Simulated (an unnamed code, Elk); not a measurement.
# TiOs: Kohn–Sham core eigenvalues

```
Ti Os
1.0
     3.08463    0.00000    0.00000
     0.00000    3.08463    0.00000
     0.00000    0.00000    3.08463
Ti Os
1 1
Direct
  0.50000 0.50000 0.50000
  0.00000 0.00000 0.00000
```

Atoms are numbered in the order listed.

The cell is the one relaxed in the Materials Project (mp-291), not relaxed further here; entries there can be hypothetical.

These are results of DFT, PBE, all-electron APW+lo, Dirac cores, scalar-relativistic bands (Elk 11.2.3 with local patches), not measurements.

Settings: a Γ-centred 9×9×9 k mesh, Fermi–Dirac smearing of 0.0816 eV, R·Kmax = 8 on the mean sphere radius, lmax = 10, no spin polarisation; the unnamed code's LAPW agrees with Elk's plain run of this crystal in finding no gap (where the two part, Elk's levels and gaps are left out).

Levels are Kohn–Sham eigenvalues in eV below the Fermi level. Cores are solved by the Dirac equation on point nuclei, without Breit or QED terms; the bands are scalar-relativistic. These are initial-state values: measured binding energies are usually larger (except deep s levels of the heaviest atoms), while splittings and shifts carry over better.

Ti1 (sphere radius 2.14 bohr, 19.86 e inside): 1s 4862.2, 2s 531.32, 2p1/2 442.47, 2p3/2 436.70
Os2 (sphere radius 2.50 bohr, 74.39 e inside): 1s 73766.2, 2s 12833.6, 2p1/2 12285.1, 2p3/2 10753.6, 3s 2982.4, 3p1/2 2737.5, 3p3/2 2403.5, 3d3/2 1994.08, 3d5/2 1921.74, 4s 625.21, 4p1/2 522.49, 4p3/2 444.03, 4d3/2 275.69, 4d5/2 261.16

**Question.** What are the spin–orbit splittings of the core shells of Ti1?

**Answer.** 2p 5.8 eV.

Shifts from these values (positive: deeper below the Fermi level) under changes of the run:

```json
{"change": "volume scaled by 0.97", "Ti1 1s (eV)": "-0.13", "Ti1 2p3/2 (eV)": "-0.12", "Os2 1s (eV)": "0.00", "Os2 4d5/2 (eV)": "+0.01"}
{"change": "volume scaled by 1.06", "Ti1 1s (eV)": "+0.24", "Ti1 2p3/2 (eV)": "+0.23", "Os2 1s (eV)": "+0.01", "Os2 4d5/2 (eV)": "-0.01"}
{"change": "functional AM05", "Ti1 1s (eV)": "?", "Ti1 2p3/2 (eV)": "-0.55", "Os2 1s (eV)": "-57.07", "Os2 4d5/2 (eV)": "?"}
{"change": "volume scaled by 1.03", "Ti1 1s (eV)": "+0.12", "Ti1 2p3/2 (eV)": "+0.12", "Os2 1s (eV)": "0.00", "Os2 4d5/2 (eV)": "-0.01"}
```

**Question.** Give the missing entry: row "functional AM05", column "Ti1 1s (eV)".

**Answer.** -11.80.

**Question.** Fill in "Os2 4d5/2 (eV)" for the row "functional AM05".

**Answer.** -0.30.

Wall time of the runs with 2 atoms in the input: unnamed code, 18 s. They ran on one thread of Arm Neoverse N1 or Arm Neoverse V2 (where recorded). Each time covers all that its run computed. Some hosts were shared with other jobs. The unnamed code was a development build.
